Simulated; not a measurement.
**NaHO: single point with PBE**

The system is NaHO.

```
Na O H
1.0
     1.68429   -5.45126    0.00000
     1.68429    5.45126    0.00000
     0.00000    0.00000    3.35314
Na O H
2 2 2
Direct
  0.64116 0.33525 0.26097
  0.34399 0.67325 0.74471
  0.13010 0.86456 0.76468
  0.87949 0.14039 0.25973
  0.95722 0.03743 0.25925
  0.05087 0.97301 0.76613
```

The cell comes from a database or a generator and needn't be the stable form of this composition.

The cell isn't the ideal one: atoms moved at random, drawn with an rms of 0.05 Å.

```
Program             : unnamed code
Task                : single point
Functional          : PBE
Potentials or basis : built-in PAW
Cutoff              : 420 eV (not typed: the program's choice for these potentials)
k mesh              : 8 × 8 × 8
Occupations         : fermi-dirac, width 0.05 eV
Spin                : no spin polarisation
```

```
Pressure               : 0.7 GPa
Largest force          : 2.428 eV/Å
Band gap on the k mesh : 3.02 eV, direct
```

Forces in eV/Å, atoms in the order of the input:
```
Na   0.138 -0.162  0.006
Na  -0.028 -0.228  0.136
O    0.026  2.428 -0.017
O   -0.019 -0.718 -0.098
H    0.010  0.732  0.005
H   -0.127 -2.052 -0.032
```

Stress tensor (GPa, compression positive):
```
 3.18 -0.22  0.01
-0.22 -4.28 -0.08
 0.01 -0.08  3.10
```

Levels at points of the mesh, in eV from the valence-band top:
| k point | band 13 | band 14 | band 15 | band 16 | band 17 | band 18 | band 19 | band 20 |
| --- | --- | --- | --- | --- | --- | --- | --- | --- |
| (0.00, 0.00, 0.00) | -0.49 | -0.31 | -0.17 | 0.00 | 3.02 | 8.63 | 9.12 | 11.16 |
| (0.00, 0.00, -0.50) | -1.81 | -1.67 | -0.30 | -0.16 | 6.49 | 6.62 | 9.95 | 9.97 |
| (0.00, -0.50, 0.00) | -1.83 | -1.39 | -0.40 | -0.09 | 6.10 | 6.75 | 9.50 | 10.33 |
| (0.00, -0.50, -0.50) | -1.39 | -1.38 | -1.02 | -1.01 | 8.10 | 8.29 | 8.48 | 8.67 |
| (-0.50, 0.00, 0.00) | -1.94 | -1.33 | -0.41 | -0.08 | 6.04 | 6.76 | 9.49 | 10.40 |
| (-0.50, 0.00, -0.50) | -1.43 | -1.42 | -1.01 | -0.99 | 8.07 | 8.29 | 8.62 | 8.77 |
| (-0.50, -0.50, 0.00) | -0.43 | -0.35 | -0.16 | -0.03 | 4.26 | 6.72 | 9.99 | 10.32 |
| (-0.50, -0.50, -0.50) | -1.47 | -1.33 | -0.30 | -0.15 | 6.20 | 6.32 | 9.89 | 9.93 |

Wall time 16 s on 2 threads of Arm Neoverse V1, on a shared host, peak memory 0.58 GiB.

Caveat: the pressure holds a Pulay correction of +0.5 GPa for the finite cutoff. A k mesh can miss the band edges.
